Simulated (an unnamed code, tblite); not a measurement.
BaZn₂P₂: GFN2-xTB, run from Python

These are simulated results from tblite 0.8.0, not measurements. The cell began as a measured structure and was relaxed with r2SCAN in plane waves (unnamed code). All runs are without spin polarisation.

The symmetry is I4/mmm (No. 139, tetragonal); a = 4.001 Å, c = 13.286 Å in the conventional setting, 21.27 Å³ an atom. Ba is surrounded by 8 P at 3.40 Å; Zn is surrounded by 4 P at 2.47 Å; P is surrounded by 4 Zn at 2.47 Å and 4 Ba at 3.40 Å.

tblite solves periodic systems at the zone centre alone, so the script builds a cluster of 3×3×1 conventional cells (90 atoms), which folds in a coarse mesh of k points.

Input script:

```python
import json
from ase import Atoms
from ase.build import make_supercell
from ase.units import Bohr, GPa, Hartree
from tblite.interface import Calculator

atoms = Atoms(['Ba', 'Zn', 'Zn', 'P', 'P'],
              cell=[[-2.00062735, 2.00062735, 6.64279484], [2.00062735, -2.00062735, 6.64279484], [2.00062735, 2.00062735, -6.64279484]],
              scaled_positions=[[0.0, 0.0, 0.0], [0.75, 0.25, 0.5], [0.25, 0.75, 0.5], [0.358575176, 0.358575176, 0.0], [0.641424824, 0.641424824, 0.0]],
              pbc=True)
cluster = make_supercell(atoms, [[0, 3, 3], [3, 0, 3], [1, 1, 0]])
calc = Calculator('GFN2-xTB', cluster.numbers, cluster.positions / Bohr, lattice=cluster.cell[:] / Bohr, periodic=cluster.pbc)
calc.set('temperature', 0.02 / Hartree)
calc.set('max-iter', 150)
res = calc.singlepoint()
levels = res.get('orbital-energies') * Hartree
nv = round(res.get('orbital-occupations').sum() / 2)
cells = len(cluster) // len(atoms)
out = {'energy_per_cell': res.get('energy') * Hartree / cells, 'homo': levels[nv - 1], 'lumo': levels[nv],
       'stress': (-res.get('virial') * Hartree / cluster.get_volume() / GPa).tolist(), 'charges': res.get('charges')[:len(atoms)].tolist(), 'electrons': 2 * nv / cells}
json.dump(out, open('results.json', 'w'))
for key, value in out.items():
    print(key, value)
```

Command: `python run.py`.

What it printed:

```
------------------------------------------------------------
  cycle        total energy    energy error   density error
------------------------------------------------------------
      1     -103.1062958153  -1.0342760E+02   9.3707397E-01
      2     -111.8564226788  -8.7501269E+00   6.7682797E-01
      3     -119.8418731244  -7.9854504E+00   1.9634774E-01
      4     -105.9118787957   1.3929994E+01   1.0836208E+00
      5     -110.2909247448  -4.3790459E+00   8.9808885E-01
      6     -117.0678995541  -6.7769748E+00   6.6872813E-01
      7     -122.3783157258  -5.3104162E+00   7.2305669E-02
      8     -122.3382492521   4.0066474E-02   5.6675907E-02
      9     -122.2674487470   7.0800505E-02   6.2561160E-02
     10     -122.3642258798  -9.6777133E-02   6.4549374E-02
     11     -122.4159556207  -5.1729741E-02   4.8783909E-02
     12     -122.0275829087   3.8837271E-01   5.4275514E-02
     13     -122.4167817022  -3.8919879E-01   2.9557985E-02
     14     -122.3866899867   3.0091716E-02   2.4600923E-02
     15     -122.4295620513  -4.2872065E-02   1.4387230E-02
     16     -122.4287132467   8.4880463E-04   1.1912303E-02
     17     -122.4325123960  -3.7991493E-03   1.4285994E-02
     18     -122.4315965034   9.1589257E-04   1.0080899E-02
     19     -122.4346174988  -3.0209954E-03   9.0248316E-03
     20     -122.4348876956  -2.7019681E-04   7.9811805E-03
     21     -122.4350702241  -1.8252843E-04   6.6867642E-03
     22     -122.4355742066  -5.0398250E-04   4.6367137E-03
     23     -122.4356357888  -6.1582290E-05   4.0779768E-03
     24     -122.4357864631  -1.5067428E-04   3.9986084E-03
     25     -122.4358532780  -6.6814903E-05   3.6293486E-03
     26     -122.4357725909   8.0687092E-05   3.9385895E-03
     27     -122.4358112637  -3.8672760E-05   3.4848772E-03
     28     -122.4358180478  -6.7840906E-06   3.0158088E-03
     29     -122.4359561217  -1.3807387E-04   2.7028043E-03
     30     -122.4360171681  -6.1046477E-05   2.5065470E-03
     31     -122.4360181643  -9.9615909E-07   2.5040131E-03
     32     -122.4360055185   1.2645822E-05   2.4610730E-03
     33     -122.4360892765  -8.3758005E-05   2.1676729E-03
     34     -122.4361609409  -7.1664450E-05   2.0500382E-03
     35     -122.4361158832   4.5057686E-05   2.0531471E-03
     36     -122.4360801058   3.5777470E-05   2.2432973E-03
     37     -122.4360753863   4.7194172E-06   2.2555410E-03
     38     -122.4360897443  -1.4357960E-05   2.2425757E-03
     39     -122.4360865799   3.1643871E-06   2.2515699E-03
     40     -122.4361239353  -3.7355368E-05   2.2367415E-03
     41     -122.4362346054  -1.1067015E-04   2.0706239E-03
     42     -122.4362994832  -6.4877750E-05   1.7900644E-03
     43     -122.4362937187   5.7645157E-06   1.8657885E-03
     44     -122.4363399203  -4.6201643E-05   1.7606863E-03
     45     -122.4363985530  -5.8632733E-05   1.3474758E-03
     46     -122.4364209438  -2.2390716E-05   1.0896446E-03
     47     -122.4363944576   2.6486135E-05   1.2956835E-03
     48     -122.4364212754  -2.6817722E-05   1.2530933E-03
     49     -122.4364267959  -5.5205316E-06   1.0987427E-03
     50     -122.4364328831  -6.0871969E-06   7.8604918E-04
     51     -122.4364411977  -8.3146185E-06   4.6755095E-04
     52     -122.4364401137   1.0840262E-06   4.8530852E-04
     53     -122.4364401020   1.1624408E-08   5.1949212E-04
     54     -122.4364405517  -4.4962333E-07   5.3767229E-04
     55     -122.4364457147  -5.1630259E-06   2.3985954E-04
     56     -122.4364463265  -6.1180013E-07   2.2048539E-04
     57     -122.4364460331   2.9339026E-07   2.4278840E-04
     58     -122.4364463620  -3.2888322E-07   2.5717094E-04
     59     -122.4364469131  -5.5106202E-07   2.2382893E-04
     60     -122.4364469598  -4.6721212E-08   2.1924697E-04
     61     -122.4364466202   3.3959000E-07   3.0279638E-04
     62     -122.4364466916  -7.1400535E-08   2.6827780E-04
     63     -122.4364470107  -3.1909825E-07   9.8390493E-05
     64     -122.4364470071   3.5967105E-09   1.0133141E-04
     65     -122.4364469916   1.5442765E-08   1.0277987E-04
     66     -122.4364470594  -6.7784924E-08   9.1307268E-05
     67     -122.4364470977  -3.8262826E-08   9.0862254E-05
     68     -122.4364471228  -2.5107667E-08   8.3858080E-05
     69     -122.4364471137   9.0731334E-09   8.0911934E-05
     70     -122.4364470985   1.5215264E-08   8.2848954E-05
     71     -122.4364470902   8.2678469E-09   8.2938025E-05
     72     -122.4364470915  -1.2435208E-09   8.2708462E-05
     73     -122.4364470787   1.2804975E-08   8.8408001E-05
     74     -122.4364470650   1.3684598E-08   9.8235090E-05
     75     -122.4364470963  -3.1289829E-08   8.6670241E-05
     76     -122.4364470992  -2.9005065E-09   8.4837713E-05
     77     -122.4364470897   9.4418908E-09   8.7627396E-05
     78     -122.4364471183  -2.8555093E-08   6.7523906E-05
     79     -122.4364471488  -3.0527858E-08   6.3326953E-05
     80     -122.4364471426   6.2693317E-09   8.0966514E-05
     81     -122.4364471814  -3.8823842E-08   6.4159788E-05
     82     -122.4364471973  -1.5890564E-08   4.8581097E-05
     83     -122.4364471972   4.6085802E-11   4.8608019E-05
     84     -122.4364471803   1.6883988E-08   5.3939680E-05
     85     -122.4364472121  -3.1716894E-08   4.2773391E-05
     86     -122.4364472098   2.2178170E-09   4.3343847E-05
     87     -122.4364472049   4.9009117E-09   5.3395624E-05
     88     -122.4364472236  -1.8703219E-08   4.9780152E-05
     89     -122.4364472278  -4.1717669E-09   4.8502972E-05
     90     -122.4364471193   1.0851733E-07   1.1321057E-04
     91     -122.4364471781  -5.8783044E-08   1.0701533E-04
     92     -122.4364472361  -5.8040825E-08   3.2748036E-05
     93     -122.4364472343   1.8642794E-09   2.7335984E-05
     94     -122.4364472374  -3.0993306E-09   2.2581605E-05
     95     -122.4364472335   3.8125165E-09   2.2347022E-05
     96     -122.4364472307   2.8921363E-09   2.2462134E-05
     97     -122.4364472396  -8.9192298E-09   1.7754670E-05
------------------------------------------------------------

energy_per_cell -185.0925238493372
homo -9.529872193249302
lumo -9.529867935113463
stress [[-2.3572764263322994, -5.812652171763779e-08, 4.825812033040953e-07], [-5.8126521804122514e-08, -2.3572762487416523, 4.825448253618206e-07], [4.825812031296547e-07, 4.82544825452346e-07, -0.7627632401115723]]
charges [0.9424958850300562, 0.3386252708117744, 0.3386254468902374, -0.8098788880466631, -0.8098598715660336]
electrons 16.0
```

The cycle table is in hartree for the whole cluster, and the lines after it are in eV (the energy for one cell). The printed stress is in GPa and positive in compression, and the pressure is its mean diagonal.

GFN2-xTB gives no gap at the points read. On the same cell, plane-wave PBE (unnamed code, 10×10×10 k points and the special points) gives no gap (an overlap of 0.10 eV at the points read) and r2SCAN a gap of 0.15 eV; on shared hosts these took about 28 and 60 core-seconds on the 5-atom cell. Spin-orbit coupling, left out in all these runs, can cut or reorder the gap by tenths of an eV, up to about 1 eV with Pb or Bi.

The same script was run on cells scaled at fixed shape and fractional coordinates:

| volume (Å³/atom) | energy (meV/atom) | pressure (GPa, positive in compression) | gap (eV) |
| --- | --- | --- | --- |
| 18.72 | -3.0 | 1.65 | 0.10 |
| 19.99 | -8.1 | -0.23 | 0.02 |
| 21.27 | 0.0 | -1.83 | 0.00 |
| 22.55 | 19.6 | -3.09 | 0.00 |
| 23.82 | 48.4 | -4.14 | 0.00 |

A Birch-Murnaghan fit puts the minimum at 19.82 Å³/atom, 6.8 % below the given cell, with a bulk modulus of 26.6 GPa at fixed shape.

xTB was fitted mostly to molecules, and a small cluster samples few k points, so gaps, pressures and kinks along a curve can be far from a solid's.

Spin-orbit coupling is left out.
